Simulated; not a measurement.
**Rb2SnCl6 (Fm-3m): the band gap by level of theory**

All numbers come from a plane-wave code. The values are computed, non-magnetic, and not measurements.

The cell is Rb2SnCl6 (started from an entry of an open crystallographic database); cell and atoms were relaxed with r2SCAN. Around Rb lie 12 Cl at 3.60 Å; around Sn lie 6 Cl at 2.45 Å; around Cl lie 1 Sn at 2.45 Å and 4 Rb at 3.60 Å.

Space group Fm-3m (No. 225). a = 10.187 Å, b = 10.187 Å, c = 10.187 Å, α = 90.00°, β = 90.00°, γ = 90.00°
```csv
atom,site,symmetry,x,y,z
Rb,8c,-43m,0.2500,0.7500,0.7500
Sn,4a,m-3m,0.0000,0.0000,0.0000
Cl,24e,4m.m,0.2403,0.0000,0.0000
```

Relaxed lattice by functional, symmetry kept:
```json
{"functional": "PBE", "k mesh": "4×4×4", "a (Å)": "10.442", "volume (Å³/atom)": "31.62"}
{"functional": "r2SCAN", "k mesh": "4×4×4", "a (Å)": "10.187", "volume (Å³/atom)": "29.36"}
```

Gaps on the r2SCAN cell, each the least over its mesh and the special points:
```
  level  k mesh  gap (eV)    kind  edges  least direct gap (eV)
    PBE   4×4×4      2.58  direct      Γ                   2.58
PBE+SOC   4×4×4      2.56  direct      Γ                   2.56
 r2SCAN   4×4×4      3.05  direct      Γ                   3.05
  HSE06   4×4×4      3.89  direct      Γ                   3.89
   PBE0   4×4×4      4.63  direct      Γ                   4.63
```
PBE: smearing of 0.02 eV; the others have fixed occupations.
Wave cutoffs: 420 eV, 500 eV (r2SCAN).

With HSE06 the gap is 3.89 eV and direct, at Γ. Spin-orbit coupling changes the PBE gap by -0.02 eV, to 2.56 eV.

r2SCAN covers 36 % of the step from PBE to HSE06. Spin-orbit coupling moves the least or the direct gap by up to 0.02 eV, so it can be left out where a tenth of an eV counts. All these functionals give a gap of the same kind, direct.

r2SCAN (ground state on 4×4×4): The clamped-ion dielectric constant comes out as 2.73 in all directions. Born charges, averaged over directions: Rb +1.25, Sn +3.43, Cl -0.99 e. The program notes that the ground state's band table doesn't vouch for all the bands that the response reads.

Only the levels marked +SOC include spin-orbit coupling.

Cost: 8 timed runs behind this (inputs of 9 atoms) took 7.3 to 90 s of wall time each (median 18 s), on 2 threads of AMD EPYC 7R13 (Zen 3), plus one NVIDIA H100 GPU for 4 of the runs. For example: PBE band structure, 7.3 s on 2 threads; r2SCAN single point, 7.3 s on 2 threads; PBE relaxation, 9.1 s on 2 threads; r2SCAN relaxation, 24 s on 2 threads; PBE0 single point, 81 s on one NVIDIA H100 GPU, with 2 threads; HSE06 single point, 90 s on one NVIDIA H100 GPU, with 2 threads. Each time covers all that its run computed. The hosts were shared, so the times are rough. The program was a development build.
